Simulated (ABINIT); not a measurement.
Crystal: SnS.

```
Sn S
1.0
     2.07400   -5.74000    0.00000
     2.07400    5.74000    0.00000
     0.00000    0.00000    4.17700
Sn S
2 2
Direct
  0.12000 0.88000 0.75000
  0.88000 0.12000 0.25000
  0.34900 0.65100 0.75000
  0.65100 0.34900 0.25000
```

Measurements of this composition are mostly on another form, of space group No. 62.

Base run:

| Item | Value |
| --- | --- |
| Program | ABINIT 10.8.3 (patched build) |
| Functional | PBEsol |
| Potentials or basis | JTH PAW PBE v2.0 |
| Cutoff | 544 eV |
| k mesh | 6 × 6 × 6 |
| Occupations | fermi-dirac, width 0.05 eV |
| Spin | no spin polarisation |

Its results: band gap on the k mesh 0.59 eV, indirect (least direct gap 0.65 eV); largest force 0.478 eV/Å.

Q: After a change of settings the same cell gave: band gap on the k mesh 1.05 eV, direct; largest force 0.506 eV/Å. Which change was it?
A. functional from PBEsol to PBE; k mesh from 6 × 6 × 6 to 4 × 4 × 4
B. functional from PBEsol to LDA; potentials or basis from JTH PAW PBE v2.0 to JTH PAW LDA v2.0
C. k mesh from 6 × 6 × 6 to 3 × 3 × 3
D. functional from PBEsol to PBE

A: C.

Caveats: some runs use coarse meshes; the PAW data sets were made with another functional, which shifts forces and pressure a little; spin-orbit coupling is left out, which moves the levels of the heavy elements; the cell was measured hot, at 905 K; an odd mesh through Γ misses points on the zone boundary, where band edges often lie (some runs).

Wall time of the runs with 4 atoms in the input: PBE single point (3 runs), 28 s to 2.5 min each; PBEsol single point (3 runs), 32 s to 2.4 min each; LDA single point, 2.3 min. They ran on one thread of Arm Neoverse V1. Launch command: `abinit run.abi > log 2>&1`. Each time covers all that its run computed. The hosts were shared, so the times are rough.
